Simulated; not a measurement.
TlCl:

```
Tl Cl
1.0
     3.83400    0.00000    0.00000
     0.00000    3.83400    0.00000
     0.00000    0.00000    3.83400
Tl Cl
1 1
Direct
  0.00000 0.00000 0.00000
  0.50000 0.50000 0.50000
```

- Program: an electronic-structure code
- Task: relaxation of cell and atoms
- Functional: PBE
- Dispersion: D4
- Potentials or basis: built-in PAW
- Cutoff: 420 eV (not typed: the program's choice for these potentials)
- k mesh: 7 × 7 × 7
- Occupations: fermi-dirac, width 0.05 eV
- Spin: no spin polarisation

At the start: volume 28.18 Å³/atom.

**Question.** Where does the relaxation end?

**Answer.** It ends after 12 steps and the volume is 30.82 Å³/atom (+9.4 %); space group Pm-3m (No. 221, to 0.05 Å).

The path:
| step | energy change (eV) | largest force (eV/Å) | volume (Å³) |
| --- | --- | --- | --- |
| 1 | 0.0000 | 0.0000 | 56.36 |
| 2 | -0.0012 | 0.0000 | 57.26 |
| 3 | -0.0022 | 0.0000 | 57.64 |
| 4 | -0.0331 | 0.0000 | 59.00 |
| 5 | -0.0369 | 0.0000 | 67.91 |
| 6 | -0.0960 | 0.0000 | 65.08 |
| 7 | -0.1385 | 0.0000 | 60.76 |
| 8 | -0.1475 | 0.0000 | 62.23 |
| 9 | -0.1508 | 0.0000 | 61.75 |
| 10 | -0.1509 | 0.0000 | 61.58 |
| 11 | -0.1509 | 0.0000 | 61.64 |
| 12 | -0.1516 | 0.0000 | 61.64 |

Final structure:
```xyz
2
Lattice="3.9503 0.0000 0.0000 0.0000 3.9503 0.0000 0.0000 0.0000 3.9503" Properties=species:S:1:pos:R:3 pbc="T T T"
Tl    0.0000    0.0000    0.0000
Cl    1.9752    1.9752    1.9752
```

Caveat: the plane-wave basis is chosen anew once the cell has moved, so the energies of steps on either side of that aren't comparable.

The PBE+D4 cell relaxation behind this (2 atoms in its input) took 15 s (wall time) on 2 threads of Intel Xeon at 2.5 GHz (Skylake/Cascade Lake), with a peak memory of 0.35 GiB. The command was `dft run input.yaml --threads 2 --pin off --max-ram 5632MiB --backend cpu --events-out ev --progress --plain --runs-dir out`. The host was shared, and the program was a development build.
